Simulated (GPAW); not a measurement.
A run of GPAW 26.7.0:

The input run.py:

```python
from ase.dft.bandgap import bandgap
from ase.io import read, write
from ase.units import GPa
from gpaw import GPAW, PW

atoms = read('POSCAR')

calc = GPAW(mode=PW(600),
            xc='PBE',
            kpts={'size': (5, 5, 5), 'gamma': True},
            occupations={'name': 'fermi-dirac', 'width': 0.05},
            setups={'Cu': ':d,6.0'},
            nbands=62,
            convergence={'density': 1e-05, 'energy': 1e-05},
            maxiter=150,
            txt='gpaw.txt')
atoms.calc = calc
energy = atoms.get_potential_energy()
forces = atoms.get_forces()
stress = atoms.get_stress()
calc.write('gs.gpw')
write('result.traj', atoms)
print(f'Energy: {energy:.6f} eV')
print('Forces (eV/A):')
print(forces.round(4))
print('Stress (GPa):', (stress / GPa).round(3))
print('Fermi level:', round(calc.get_fermi_level(), 4), 'eV')
print(f'Gap: {bandgap(calc)[0]:.4f} eV, direct: {bandgap(calc, direct=True)[0]:.4f} eV')
```

File POSCAR:

```
Cu3SbS4
1.0
   -2.6955500000      2.6955500000      5.3816500000
    2.6955500000     -2.6955500000      5.3816500000
    2.6955500000      2.6955500000     -5.3816500000
Sb Cu S
1 3 4
Direct
    0.0000000000      0.0000000000      0.0000000000
    0.5000000000      0.5000000000      0.0000000000
    0.7500000000      0.2500000000      0.5000000000
    0.2500000000      0.7500000000      0.5000000000
    0.8746900000      0.3831500000      0.0000000000
    0.1253100000      0.1253100000      0.5084600000
    0.3831500000      0.8746900000      0.0000000000
    0.6168500000      0.6168500000      0.4915400000
```

Potentials or basis: GPAW PAW data sets (gpaw-data 1.2.1), pw.

Run with:

```bash
$ OMP_NUM_THREADS=1 python run.py
```

Hardware: 1 thread of AMD EPYC 7R43 64-Core Processor (Zen 3), on a shared host.

Question: Estimate the wall time of this run.

Answer: Run time: 2.2 min on 1 thread of AMD EPYC 7R43 64-Core Processor (Zen 3), with other jobs on the host, peak memory 0.36 GiB. Counts: scf iterations 12, plane waves 5240, bands 62, k points 18.
